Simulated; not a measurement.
ZrTi:

```
Zr Ti
1.0
     3.10899    0.00000    0.00000
    -1.55450    2.69247    0.00000
     0.00000    0.00000    4.92047
Zr Ti
1 1
Direct
  0.00000 0.00000 0.00000
  0.33333 0.66667 0.50000
```

The cell comes from a database or a generator and needn't be the stable form of this composition.

- Program: an electronic-structure code
- Task: relaxation of cell and atoms
- Functional: PBEsol
- Potentials or basis: built-in PAW
- Cutoff: 420 eV (not typed: the program's choice for these potentials)
- k mesh: 10 × 10 × 6
- Occupations: fermi-dirac, width 0.05 eV
- Spin: no spin polarisation

At the start: volume 20.59 Å³/atom.

Question: Where does the relaxation end?

Answer: It ends after 4 steps and the volume is 19.67 Å³/atom (-4.5 %); space group P-6m2 (No. 187, to 0.05 Å).

Step by step:
| step | energy change (eV) | largest force (eV/Å) | volume (Å³) |
| --- | --- | --- | --- |
| 1 | 0.0000 | 0.0000 | 41.19 |
| 2 | -0.0266 | 0.0000 | 39.45 |
| 3 | -0.0267 | 0.0000 | 39.33 |
| 4 | -0.0266 | 0.0000 | 39.33 |

Final structure:
```xyz
2
Lattice="3.0609 0.0000 0.0000 -1.5304 2.6508 0.0000 0.0000 0.0000 4.8474" Properties=species:S:1:pos:R:3 pbc="T T T"
Zr    0.0000    0.0000    0.0000
Ti    0.0000    1.7672    2.4237
```

Caveat: the plane-wave basis is chosen anew once the cell has moved, so the energies of steps on either side of that aren't comparable; the PAW data sets come from PBE, with cores solved anew for the run's functional, which leaves a small shift of forces and pressure.

The PBEsol cell relaxation behind this (2 atoms in its input) took 12 s of wall time on 2 threads of Arm Neoverse V1, with a peak memory of 0.37 GiB. The command was `dft run input.yaml --threads 2 --pin off --max-ram 5632MiB --backend cpu --events-out ev --progress --plain --runs-dir out`. The host was shared, and the program was a development build.
